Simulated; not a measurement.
**One atom moved over a plane in H4C**

Level of theory: DFT LDA, scalar-relativistic, plane waves, PAW. Cutoff 420 eV, Γ-centred 6×6×6 k-points, Gaussian smearing of 0.05 eV. No spin polarisation. Energies are free energies at this smearing, counted from the undisturbed cell; pressure is positive in compression.

The starting cell (as given, not relaxed at this level; it stands at 0.6 GPa, and it needn't be the usual structure):

```xyz
5
Lattice="-2.4789 2.4789 2.4789 2.4789 -2.4789 2.4789 2.4789 2.4789 -2.4789" Properties=species:S:1:pos:R:3 pbc="T T T"
H     1.8501    1.8501   -1.8501
H    -1.8501    1.8501    1.8501
H     1.8501   -1.8501    1.8501
H     0.6289    0.6289    0.6289
C     0.0000    0.0000    0.0000
```

The cell holds molecules and no dispersion correction was added, so their binding is poorly described.

Atom 5 (C) is moved by p along (0.707, 0.707, 0.000) and q along (0.000, 0.000, 1.000) (Å), all else fixed. Points are written (p, q).

Energy above the undisturbed cell in eV/cell (a dash: not computed):

```
 p \ q  -0.600  -0.300  0.000  0.300  0.600
-0.600    4.33    3.56   9.81      –      –
-0.300    5.06    2.23   2.41   9.31      –
 0.000    5.98    2.08   0.00   2.08   5.98
 0.300    5.06    2.23   2.41   9.31      –
 0.600    4.33    3.56   9.81      –      –
```

Pressure in GPa:

```csv
p \ q,-0.600,-0.300,0.000,0.300,0.600
-0.600,-5.9,-1.0,17.6,–,–
-0.300,4.0,2.4,5.1,19.9,–
0.000,9.0,4.4,0.6,4.4,9.0
0.300,4.0,2.4,5.1,19.9,–
0.600,-5.9,-1.0,17.6,–,–
```

Gap on the k-mesh in eV:

| p \ q | -0.600 | -0.300 | 0.000 | 0.300 | 0.600 |
| --- | --- | --- | --- | --- | --- |
| -0.600 | 0.68 | 1.81 | 3.01 | – | – |
| -0.300 | 2.12 | 3.85 | 5.21 | 5.10 | – |
| 0.000 | 3.07 | 5.27 | 7.29 | 5.27 | 3.07 |
| 0.300 | 2.12 | 3.85 | 5.21 | 5.10 | – |
| 0.600 | 0.68 | 1.81 | 3.01 | – | – |

Time and hardware: 10 of the runs behind this (LDA single point; inputs of 5 atoms) took 0.74 to 2.8 s of wall time each (median 1.8 s), on one thread (processor not recorded). Launch command: `dft run input.yaml --threads 1 --pin off --max-ram 1228MiB --backend cpu --events-out ev --progress --plain --runs-dir out`. The program was a development build.
